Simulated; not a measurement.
# Ca3SiO: pressure against volume

Ca3SiO, Imma, a = 6.666 Å, b = 9.428 Å, c = 6.694 Å. The structure is a Materials Project entry; whether it is the stable form wasn't checked. The program: PBE, PAW, 420 eV, Γ-centred 8×8×8 mesh on 10 atoms, Gaussian smearing 0.01 eV; no spin polarisation. Shape and atoms are relaxed at each volume; pressure is positive in compression.

| V (Å³/atom) | P (GPa) |
| --- | --- |
| 18.509 | ? |
| 19.140 | 6.85 |
| 19.771 | 4.21 |
| 20.403 | 1.95 |
| 21.034 | 0.02 |
| 21.665 | -1.65 |
| 22.296 | -3.04 |
| 23.137 | -4.60 |

Task: Take V0 = 21.034 Å³/atom, count pressures from its P0 = 0.02 GPa, fit the third-order Birch–Murnaghan form to the other rows, and predict the missing pressure.

Result: With the Eulerian strain f = ½[(V0/V)^(2/3) − 1] and y = (P − P0)/[3f(1 + 2f)^(5/2)], the form is the line y = B0 + 1.5 B0 (B0′ − 4) f. Rows (f, y): 0.03246, 59.9; 0.02107, 59.8; 0.01026, 59.6; -0.00976, 59.9; -0.01905, 59.0; -0.03078, 58.6. Means f = 0.0007000, y = 59.467; Σ(Δf)² = 0.003005, ΣΔfΔy = 0.05379; the slope is their ratio. y = 59.45 + 17.90 f GPa, so B0 = 59.5 GPa and B0′ = 4 + 2 × (17.90)/(3 × 59.45) = 4.20. At V = 18.509, f = 0.04450, y = 60.25 and P = 9.97 GPa. The run gave 9.98 GPa, so the fit is 0.01 GPa too low, within the rms miss on the fitted rows (0.01 GPa).

Cost: 8 runs of about 35 core-minutes in all, on Arm Neoverse V1 (shared hosts).